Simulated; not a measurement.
Computed with an electronic-structure code, DFT PBE, scalar-relativistic, plane waves, PAW. Settings: cutoff 420 eV, Γ-centred meshes no coarser than 0.19 Å⁻¹ for metals and 0.3 Å⁻¹ for insulators (2π included), Gaussian smearing.

All energies are static (0 K, no zero-point motion). Larger cells and other orderings weren't all tried, so the list isn't exhaustive. The k mesh leaves about 4 meV/atom of noise in metals. No run is spin-polarised.

22 distinct structures were compared, and 3 of them are shown here.

**Question.** Which of these relaxed structures of Cs is the lowest in energy?
A. Space group I4_1/amd (No. 141), tetragonal, a = 5.148 Å, c = 18.564 Å. Cs has 8 Cs at 5.15–5.31 Å.
B. Space group P6_3/mmc (No. 194), hexagonal, a = 5.410 Å, c = 19.033 Å. Cs is coordinated by 1 Cs at 5.02 Å and 9 Cs at 5.41–5.48 Å.
C. Space group Pm-3n (No. 223), cubic, a = 9.815 Å. Around Cs on Wyckoff site d (6 atoms of the primitive cell) lie 2 Cs at 4.91 Å, 4 Cs at 5.49 Å and 8 Cs at 6.01 Å; Cs on Wyckoff site a (2 atoms of the primitive cell) is coordinated by 12 Cs at 5.49 Å.

**Answer.** C. The Pm-3n (No. 223) one; the nearest of the others lies 19 meV/atom higher.

Timing: 47 of the runs behind this (PBE cell relaxation) needed 2.1 s to 68 min of wall time each (median 54 s), on 1 to 8 threads of various AMD EPYC, Arm Neoverse and Intel Xeon processors (where recorded). Some hosts were shared, and the program was a development build.
